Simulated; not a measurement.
Input and command of a calculation (plane waves; scalar-relativistic PAW potentials unless the input names others):

```yaml
crystal:
  lattice:
    - [2.64344302, 0.0, 0.0]
    - [0.0, 2.64344302, 0.0]
    - [0.0, 0.0, 4.37550967]
  atoms:
    - { symbol: K, position: [0.5, 0.0, 0.639828455] }
    - { symbol: K, position: [0.0, 0.5, 0.360171545] }
    - { symbol: Mg, position: [0.0, 0.0, 0.0] }
    - { symbol: Mg, position: [0.5, 0.5, 0.0] }
    - { symbol: Sb, position: [0.5, 0.0, 0.1974876528] }
    - { symbol: Sb, position: [0.0, 0.5, 0.8025123472] }
basis:
  ecutwfc: 420
kpoints:
  mp_grid: { grid: [6, 6, 4] }
hamiltonian:
  xc: pbe
scf:
  occupations: { method: gaussian, width: 0.02 }
  max_iter: 100
output:
  forces: true
  eigenvalues: true
  stress: true
```

```bash
dft run input.yaml --threads 1 --pin off --max-ram 1331MiB --backend cpu --events-out ev --progress --plain --runs-dir out
```

Abridged log:
```
Pseudopotentials: kind: paw
Pseudopotential: K, paw, valence charge 9, recommended cutoff 420 eV (normal)
Pseudopotential: Mg, paw, valence charge 10, recommended cutoff 420 eV (normal)
Pseudopotential: Sb, paw, valence charge 15, recommended cutoff 420 eV (normal)
Functional definition: PBE
Crystal: 6 atoms, lattice volume = 30.575 Å³
Basis set: ecut = 420 eV, 619 PW (Γ), exchange–correlation on 36×36×60 points (8 copies of the dense FFT grid, shifted against one another)
Bands: 41, of which v1, the nominal top of the filled ones, is band 34 counted from 1 (33 counted from 0)
Symmetry: 16 space group operations
Space group: P4/nmm (ITA 129), of the structure as read, at distance tolerance 3.1e-5 Å
k-points: 30 of 144
Initial density: superposition of atomic densities (neutral atoms: chi_scale 0, normalization atom), corrected by the library's trained network
Initial wavefunctions: pseudopotential atomic-orbital guess
Functional: x = pbe(κ = 0.804, μ = 0.21951497), c = pbe(β = 0.06672455)
SCF iter   1: F=—  HF=-19799.282924 eV  |F-HF|=—  |Δ(HF+E_count)|=         —  Δρ=8.69e-1  dr2=6.73e2  ethr=1.77e-3  ⟨swp⟩=31.0  Hψ=14225  notcnv=0  defer=2
SCF iter   2: F=—  HF=-19740.162275 eV  |F-HF|=—  |Δ(HF+E_count)|=    5.91e1  Δρ=5.48e-1  dr2=2.77e2  ethr=1.77e-3  ⟨swp⟩=15.0  Hψ=9332  notcnv=0  defer=105
SCF iter   3: F=—  HF=-19680.750572 eV  |F-HF|=—  |Δ(HF+E_count)|=    5.94e1  Δρ=1.46e-1  dr2=2.21e0  ethr=1.77e-3  ⟨swp⟩=11.2  Hψ=6576  notcnv=0  defer=51
SCF iter   4: F=—  HF=-19681.902876 eV  |F-HF|=—  |Δ(HF+E_count)|=    1.15e0  Δρ=4.56e-2  dr2=2.00e-1  ethr=1.77e-3  ⟨swp⟩=4.5  Hψ=2823  notcnv=0  defer=49
SCF iter   5: F=—  HF=-19682.031901 eV  |F-HF|=—  |Δ(HF+E_count)|=   1.29e-1  Δρ=7.00e-3  dr2=6.30e-3  ethr=2.95e-4  ⟨swp⟩=4.3  Hψ=2622  notcnv=0  defer=49
SCF iter   6: F=—  HF=-19682.034026 eV  |F-HF|=—  |Δ(HF+E_count)|=   2.13e-3  Δρ=2.31e-3  dr2=1.17e-3  ethr=9.27e-6  ⟨swp⟩=5.1  Hψ=3521  notcnv=0  defer=19
automatic band count: iteration 6 solves 40 bands in place of 41: the levels show a gap, and the empty bands left out lie too high to hold charge; the band table lists the bands solved (type scf.n_extra_bands for more)
SCF iter   7: F=—  HF=-19682.033952 eV  |F-HF|=—  |Δ(HF+E_count)|=   7.37e-5  Δρ=5.74e-4  dr2=3.67e-5  ethr=1.72e-6  ⟨swp⟩=3.9  Hψ=2552  notcnv=0  defer=19
SCF iter   8: F=—  HF=-19682.033947 eV  |F-HF|=—  |Δ(HF+E_count)|=   5.28e-6  Δρ=7.72e-5  dr2=1.43e-6  ethr=5.40e-8  ⟨swp⟩=4.5  Hψ=3210  notcnv=0  defer=18
SCF iter   9: F=-19682.033947 eV  HF=-19682.033947 eV  |F-HF|=1.96e-8  |Δ(HF+E_count)|=   4.50e-8  Δρ=1.17e-5  dr2=2.99e-8  ethr=1.47e-10  ⟨swp⟩=30.5  Hψ=14617  notcnv=0
SCF 1 converged in 9 iterations: F = -19682.033947 eV  dr2 = 2.99e-8
SCF converged after 9 iterations
Free energy (F): -19682.033947 eV
Harris-Foulkes:  -19682.033947 eV  (|F-HF|=1.96e-8)
Internal energy: -19682.033340 eV  (E = F + TS)
E sigma→0 (E₀):  -19682.033643 eV
Entropy (-TS):   -0.000607 eV (-0.101 meV/atom)
Fermi energy:    48.954139 eV
--- Forces (eV/Å), atoms counted from 1 ---
  atom   1  K      0.00000000     0.00000000   -12.99262881
  atom   2  K      0.00000000     0.00000000    12.99262881
  atom   3  Mg     0.00000000     0.00000000     0.00000000
  atom   4  Mg     0.00000000     0.00000000     0.00000000
  atom   5  Sb     0.00000000     0.00000000    68.47973623
  atom   6  Sb     0.00000000     0.00000000   -68.47973623
--- Stress (GPa, compression-positive) ---
     1977.238550       0.000000       0.000000
        0.000000    1977.238550       0.000000
        0.000000       0.000000    1708.249750
  P = ⅓ Tr σ = 1887.5756 GPa (18875.756 kbar)
```

Q: The run was meant for a cell not far from equilibrium. What should be changed?

A: The fault is a lattice far too small (lattice vectors times 0.529). Setting it back cures it. The run converged all the same, with an energy at zero smearing 35.6 eV/atom above the reference's, pressure 1887.58 GPa, largest force 68.480 eV/Å, no gap on the mesh, so convergence alone doesn't show that an input is right. A reference run of the cell with lattice vectors 4.9954 0.0000 0.0000; 0.0000 4.9954 0.0000; 0.0000 0.0000 8.2685 Å and the atoms in their places converged with pressure -1.35 GPa, largest force 0.165 eV/Å, gap on the mesh 1.12 eV.

Of two timed runs behind this (inputs of 6 atoms), the shorter took 7.2 s of wall time and the longer 16 s, on one thread (processor not recorded). For example: PBE single point, 16 s. The program was a development build.
